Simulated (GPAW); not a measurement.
The system is CrB2.

```
Cr B
1.0
     2.97000    0.00000    0.00000
    -1.48500    2.57210    0.00000
     0.00000    0.00000    3.07000
Cr B
1 2
Direct
  0.00000 0.00000 0.00000
  0.66667 0.33333 0.50000
  0.33333 0.66667 0.50000
```

Base run:

* Program: GPAW 26.7.0
* Functional: PBEsol
* Potentials or basis: PAW data sets generated in the run's folder for this functional
* Cutoff: 800 eV
* Basis: pw
* k mesh: 8 × 8 × 6
* Occupations: fermi-dirac, width 0.05 eV
* Spin: collinear spin, ferromagnetic start
* Starting moments: [3.0, 0.0, 0.0] μB

Its results: pressure -10.1 GPa; net moment 1.14 μB per cell; site moments Cr +1.11; B -0.01 μB.

Question: The run is repeated on the same cell with these changes: hubbard terms from none to Cr d U = 4 eV. What comes out?

Answer: Pressure 17.5 GPa; net moment 2.69 μB per cell; site moments Cr +2.86; B -0.05 μB.

Caveats: a cell with one magnetic atom can't hold antiferromagnetic order, which such compounds often take; the U is typed as a test and isn't derived for this compound (some runs).

Wall times with 3 atoms in the input: PBEsol+U band structure, 56 s; PBEsol band structure, 64 s. They ran on one thread of Arm Neoverse V2. The times give a sense of scale, and aren't a controlled comparison. The hosts were shared with other jobs, which can slow a run.
